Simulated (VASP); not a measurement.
CuBiSeO:

```xyz
8
Lattice="3.9497 0.0000 0.0000 0.0000 3.9497 0.0000 0.0000 0.0000 9.0675" Properties=species:S:1:pos:R:3 pbc="T T T"
Cu    0.0000    0.0000    4.5338
Cu    1.9749    1.9749    4.5338
Bi    0.0000    1.9749    7.7997
Bi    1.9749    0.0000    1.2678
Se    1.9749    0.0000    6.1008
Se    0.0000    1.9749    2.9667
O     1.9749    1.9749    0.0000
O     0.0000    0.0000    0.0000
```

The cell is a database's computed one.

| Item | Value |
| --- | --- |
| Program | VASP 6.6.1 |
| Task | relaxation of cell and atoms |
| Functional | r2SCAN |
| Potentials or basis | VASP PAW PBE potentials, release 64 (Cu, Bi_d, Se, O) |
| Cutoff | 600 eV |
| k mesh | 8 × 8 × 4 |
| Occupations | gaussian, width 0.03 eV |
| Spin | no spin polarisation |

At the start: pressure -2.2 GPa; volume 17.68 Å³/atom.

Task: Where does the relaxation end?

Result: Over 7 steps the energy falls by 2.5 meV/atom and the volume is 17.34 Å³/atom (-1.9 %); space group P4/nmm (No. 129, to 0.05 Å).

The path:
```csv
step,energy change (eV),largest force (eV/Å),pressure (GPa),volume (Å³)
1,0.0000,0.2881,-2.16,141.46
2,-0.0021,0.3795,2.07,136.64
3,-0.0196,0.0445,-0.06,138.95
4,-0.0196,0.0527,-0.03,138.90
5,-0.0198,0.0173,0.01,138.80
6,-0.0198,0.0184,0.04,138.69
7,-0.0198,0.0024,0.03,138.75
```

Final structure:
```
CELL_PARAMETERS angstrom
3.92167 0.00000 0.00000
0.00000 3.92167 0.00000
0.00000 0.00000 9.02144
ATOMIC_POSITIONS crystal
Cu 0.00000 0.00000 0.50000
Cu 0.50000 0.50000 0.50000
Bi 0.00000 0.50000 0.86062
Bi 0.50000 0.00000 0.13938
Se 0.50000 0.00000 0.67250
Se 0.00000 0.50000 0.32750
O 0.50000 0.50000 0.00000
O 0.00000 0.00000 0.00000
```

Caveat: the PAW data sets were made with another functional, which shifts forces and pressure a little.

Timing: the r2SCAN cell relaxation behind this (8 atoms in its input) took 29 min on 2 MPI ranks of Intel Xeon Platinum 8488C (Sapphire Rapids). Command: `mpirun -np 2 vasp_std > vasp.out`. The host was shared with other jobs, which can slow a run.
